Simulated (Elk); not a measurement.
A run of Elk 11.2.3 (patched build):

The input elk.in:

```
tasks
  0
  21

xctype
  22

rgkmax
  8.0

gmaxvr
  14.0

lmaxapw
  9

lmaxo
  8

nrmtscf
  1.5

nempty
  8

epspot
  1e-06

epsengy
  1e-05

maxscl
  120

stype
  3

swidth
  0.001837466

tforce
  .true.

plot1d
  6 80
  0.0 0.0 0.0
  0.5 -0.5 0.5
  0.0 0.0 0.5
  0.0 0.0 0.0
  0.25 0.25 0.25
  0.5 -0.5 0.5

sppath
  './'

avec
  -3.13178452483 3.13178452483 3.13178452483
  3.13178452483 -3.13178452483 3.13178452483
  3.13178452483 3.13178452483 -3.13178452483

atoms
  1
  'Au.in'
  1
  0.0000000000 0.0000000000 0.0000000000   0.000 0.000 0.000

ngridk
  9 9 9
```

Au.in

```
 'Au'                                       : spsymb
 'gold'                                     : spname
  -79.0000                                  : spzn
   359048.0562                              : spmass
  0.225018E-06    2.5400    44.0868    700    : rminsp, rmt, rmaxsp, nrmt
  22                                        : nstsp
   1   0   1   2.00000  T                   : nsp, lsp, ksp, occsp, spcore
   2   0   1   2.00000  T
   2   1   1   2.00000  T
   2   1   2   4.00000  T
   3   0   1   2.00000  T
   3   1   1   2.00000  T
   3   1   2   4.00000  T
   3   2   2   4.00000  T
   3   2   3   6.00000  T
   4   0   1   2.00000  T
   4   1   1   2.00000  T
   4   1   2   4.00000  T
   4   2   2   4.00000  T
   4   2   3   6.00000  T
   4   3   3   6.00000  F
   4   3   4   8.00000  F
   5   0   1   2.00000  T
   5   1   1   2.00000  F
   5   1   2   4.00000  F
   5   2   2   4.00000  F
   5   2   3   6.00000  F
   6   0   1   1.00000  F
   1                                        : apword
    0.1500   0  F                           : apwe0, apwdm, apwve
   0                                        : nlx
   7                                        : nlorb
   0   2                                    : lorbl, lorbord
    0.1500   0  F                           : lorbe0, lorbdm, lorbve
    0.1500   1  F
   1   2                                    : lorbl, lorbord
    0.1500   0  F                           : lorbe0, lorbdm, lorbve
    0.1500   1  F
   2   2                                    : lorbl, lorbord
    0.1500   0  F                           : lorbe0, lorbdm, lorbve
    0.1500   1  F
   3   2                                    : lorbl, lorbord
    0.1500   0  F                           : lorbe0, lorbdm, lorbve
    0.1500   1  F
   3   2                                    : lorbl, lorbord
    0.1500   0  F                           : lorbe0, lorbdm, lorbve
   -2.9275   0  T
   1   2                                    : lorbl, lorbord
    0.1500   0  F                           : lorbe0, lorbdm, lorbve
   -2.0422   0  T
   2   2                                    : lorbl, lorbord
    0.1500   0  F                           : lorbe0, lorbdm, lorbve
   -0.2406   0  T
```

Potentials or basis: APW+lo.

Run with:

```console
$ OMP_NUM_THREADS=2 elk
```

Hardware: 2 threads of Arm Neoverse V1 (shared host).

Problem. Estimate the wall time of this run.

Solution. Wall time 11 s on 2 threads of Arm Neoverse V1, with other jobs on the host, peak memory 0.09 GiB. Counts: scf iterations 17, k points 35, basis 93.
